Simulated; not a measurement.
## Debugging a calculation of InGaAs2

Someone meant to compute InGaAs2 with PBE, plane waves and PAW and wrote this input.

```yaml
crystal:
  lattice:
    - [2.1144150349, 1.2207580896, 6.9005105933]
    - [-2.1144150349, 1.2207580896, 6.9005105933]
    - [0.0, -2.4415161791, 6.9005105933]
  atoms:
    - { symbol: In, position: [0.624858, 0.624858, 0.624858] }
    - { symbol: Ga, position: [0.124789, 0.124789, 0.124789] }
    - { symbol: As, position: [0.00475, 0.00475, 0.00475] }
    - { symbol: As, position: [0.495604, 0.495604, 0.495604] }
basis:
  ecutwfc: 420
kpoints:
  mp_grid: { grid: [12, 12, 12] }
hamiltonian:
  xc: pbe
scf:
  occupations: { method: gaussian, width: 0.1 }
  max_iter: 2
  convergence: { accept_max_iter: true }
  initial_density: { chi_scale: 0, normalization: atom }
output:
  forces: true
  stress: true
  eigenvalues: true
```

Command:

```bash
dft run input.yaml --threads 1 --pin off --max-ram 2560MiB --backend cpu --events-out ev --progress --plain --runs-dir out
```

From the log (HF is the Harris–Foulkes energy, dr2 the density residual in eV):

```text
Warning: output.stress: scf.convergence.accept_max_iter lets an SCF close with its threshold on dr2 unmet. What such a close leaves in the stress no threshold then bounds, and a free energy that looks settled does not show it. To mend it, remove scf.convergence.accept_max_iter
basis.fft_grid_basis auto: the FFT boxes are laid along the combinations [[1, 0, -1], [0, 1, -1], [0, 0, 1]] of the cell's own vectors, 4.229, 4.229 and 7.320 Å long. The dense box has 30×30×50 points. Along the cell's own vectors, as sized, it would have 50×50×50, 2.78 times as many. Of the 6 symmetry operations that the crystal satisfies within crystal.symmetry.tolerance (time reversal apart …
Pseudopotential: In, paw, valence charge 13, recommended cutoff 420 eV (normal)
Pseudopotential: Ga, paw, valence charge 13, recommended cutoff 420 eV (normal)
Pseudopotential: As, paw, valence charge 15, recommended cutoff 420 eV (normal)
Crystal: 4 atoms, lattice volume = 106.869 Å³
Basis set: ecut = 420 eV, 2093 PW (Γ), FFT grids on a1−a3, a2−a3, a3, exchange–correlation on 60×60×100 points (8 copies of the dense FFT grid, shifted against one another)
Bands: 34, of which v1, the nominal top of the filled ones, is band 28 counted from 1 (27 counted from 0)
Symmetry: 6 space group operations
Space group: R3m (ITA 160), of the structure as read, at distance tolerance 4.7e-5 Å
k-points: 189 of 1728 (time reversal used)
Initial density: superposition of atomic densities
SCF iter   1: HF=-19094.596589 eV  Δρ=3.23e-2  dr2=1.60e0
SCF iter   2: F=-19094.157177 eV  HF=-19094.255605 eV  Δρ=1.81e-2  dr2=3.42e-1
stopped at the declared iteration budget: scf.max_iter = 2 spent with dr2 = 3.4e-1 eV against the standard gate 1.0e-7 eV (scf.convergence.accept_max_iter; the run is reported unconverged — every observable carries the unconverged density's error)
SCF 1 stopped at its iteration budget after 2 iterations (unconverged): F = -19094.157177 eV  dr2 = 3.42e-1
SCF stopped at the declared iteration budget after 2 iterations (unconverged)
Free energy (F): -19094.157177 eV
E sigma→0 (E₀):  -19094.157075 eV
Entropy (-TS):   -0.000204 eV (-0.051 meV/atom)
Fermi energy:    7.076521 eV
--- Forces (eV/Å), atoms counted from 1 ---
  atom   1  In     0.00000000    -0.00000000    -0.05915756
  atom   2  Ga     0.00000000     0.00000000     0.02407577
  atom   3  As     0.00000000     0.00000000     0.07923479
  atom   4  As     0.00000000    -0.00000000    -0.04552117
--- Stress (GPa, compression-positive) ---
       -0.042774       0.000000       0.000000
        0.000000      -0.042774       0.000000
        0.000000       0.000000       0.140203
  P = ⅓ Tr σ = 0.0182 GPa (0.182 kbar)
```

Question: Name the fault and the cure.

Answer: The fault is an unconverged density accepted at the iteration limit. The numbers come from a density that isn't self-consistent. The cure is a higher limit and no acceptance.

Mended input, as a difference (which also takes the starting density of the reference run):

```diff
 scf:
-  max_iter: 2
-  convergence: { accept_max_iter: true }
-  initial_density: { chi_scale: 0, normalization: atom }
```

The mended run converges, with a pressure of -0.09 GPa, a largest force of 0.058 eV/Å, no gap.

The mended run took 82 s on 1 thread of Arm Neoverse V1, with other jobs on the host, peak memory 0.69 GiB.